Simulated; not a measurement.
**TiPd: the effect of functional**

Crystal: TiPd.

```
Pd Ti
1.0
     2.83335    0.00000    0.00000
     0.00000    2.83335    0.00000
     0.00000    0.00000    3.89137
Pd Ti
1 1
Direct
  0.50000 0.50000 0.50000
  0.00000 0.00000 0.00000
```

The cell comes from a database or a generator and needn't be the stable form of this composition.

The cell isn't the ideal one: volume scaled by 1.02.

Alike in all runs:

```yaml
Program: an electronic-structure code
Task: single point
Potentials_or_basis: all-electron LAPW, scalar-relativistic
Cutoff: 250 eV (chosen from the basis error)
Basis_error_allowed: 0.001 eV/atom
k_mesh: 9 × 9 × 7
Occupations: fermi-dirac, width 0.05 eV
Spin: no spin polarisation
```

```tsv
functional	pressure (GPa)
LDA	?
PBEsol	-7.0
r2SCAN	-3.4
```

Problem. What does the run with functional LDA give?

Solution. Pressure -11.9 GPa.

Wall-clock times with 2 atoms in the input: LDA single point, 20 s; r2SCAN single point, 25 s; PBEsol single point, 26 s. They ran on one thread of Intel Xeon at 2.7 GHz. Each time covers all that its run computed. The hosts were shared with other jobs. The program was a development build.
